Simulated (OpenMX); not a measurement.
## Sn2Ir in OpenMX: convergence with VNA

Input of the first run (VNA 1 3); the others differ in this setting and in those tied to it:

The input Sn2Ir.dat:

```
System.CurrrentDirectory             ./
System.Name                          Sn2Ir
DATA.PATH                            ./DFT_DATA13
level.of.stdout                      1
level.of.fileout                     1
Species.Number                       2
<Definition.of.Atomic.Species
  Ir  Ir7.0-s3p2d2           Ir_CA13
  Sn  Sn7.0-s3p2d1           Sn_CA13
Definition.of.Atomic.Species>

Atoms.Number                         3
Atoms.SpeciesAndCoordinates.Unit     Ang
<Atoms.SpeciesAndCoordinates
    1  Ir   -0.0252252400    0.0008714750    0.0331509090   7.500  7.500
    2  Sn    4.7577337840    4.7379909140    4.7576767420   7.000  7.000
    3  Sn    1.5818000120    1.5754968710    1.5907714510   7.000  7.000
Atoms.SpeciesAndCoordinates>

Atoms.UnitVectors.Unit               Ang
<Atoms.UnitVectors
     0.0000000000    3.1690000000    3.1690000000
     3.1690000000    0.0000000000    3.1690000000
     3.1690000000    3.1690000000    0.0000000000
Atoms.UnitVectors>

scf.XcType                           LDA
scf.SpinPolarization                 off
scf.ElectronicTemperature            580.226
scf.energycutoff                     500.0
scf.maxIter                          100
scf.EigenvalueSolver                 band
scf.Kgrid                            5 5 5
scf.Mixing.Type                      rmm-diisk
scf.Init.Mixing.Weight               0.05
scf.Min.Mixing.Weight                0.001
scf.Max.Mixing.Weight                0.3
scf.Mixing.History                   25
scf.Mixing.StartPulay                8
scf.criterion                        1.0e-8
scf.stress.tensor                    on
MD.Type                              nomd
scf.BufferL.VNA                      1
scf.RadialF.VNA                      3
```

Potentials or basis: OpenMX 2013 LDA set, Ir7.0-s3p2d2, Sn7.0-s3p2d1, grid cutoff 500 Ry.

Launch:

```sh
$ openmx Sn2Ir.dat -nt 1 > Sn2Ir.std
```

The cell isn't the ideal one: atoms moved at random, drawn with an rms of 0.02 Å.

Hardware: 1 thread of Arm Neoverse V2, with other jobs on the host.

| VNA | energy less the tightest run, at zero smearing (meV/atom) | pressure (GPa) | largest force (eV/Å) | SCF cycles | CPU time (s) | peak memory (GiB) |
| --- | --- | --- | --- | --- | --- | --- |
| 1 3 | -2582.45 | -650.70 | 3.073 | 19 | 64 | 0.85 |
| 2 4 | -15.99 | -7.74 | 0.392 | 18 | 63 | 0.86 |
| 3 6 | -55.42 | -6.16 | 0.383 | 20 | 67 | 0.87 |
| 4 8 | -34.51 | -4.68 | 0.382 | 19 | 69 | 0.87 |
| 5 10 | -16.71 | -3.31 | 0.393 | 18 | 68 | 0.91 |
| 6 12 | -2.72 | -1.49 | 0.387 | 20 | 77 | 0.96 |
| 6 16 | 0.00 | -1.14 | 0.388 | 21 | 83 | 1 |

Against the tightest run, the largest force stays within 0.005 eV/Å from 6 12 on. Not settled before the last step: the energy (to 1 meV/atom), the pressure (to 0.1 GPa). The tightest run that finished is the yardstick and may itself not be fully converged.

Caveat, for the tightest run too: the basis of atomic orbitals isn't converged, which shifts pressures, moduli and gaps. Spin-orbit coupling is left out, which matters for the levels of Ir.
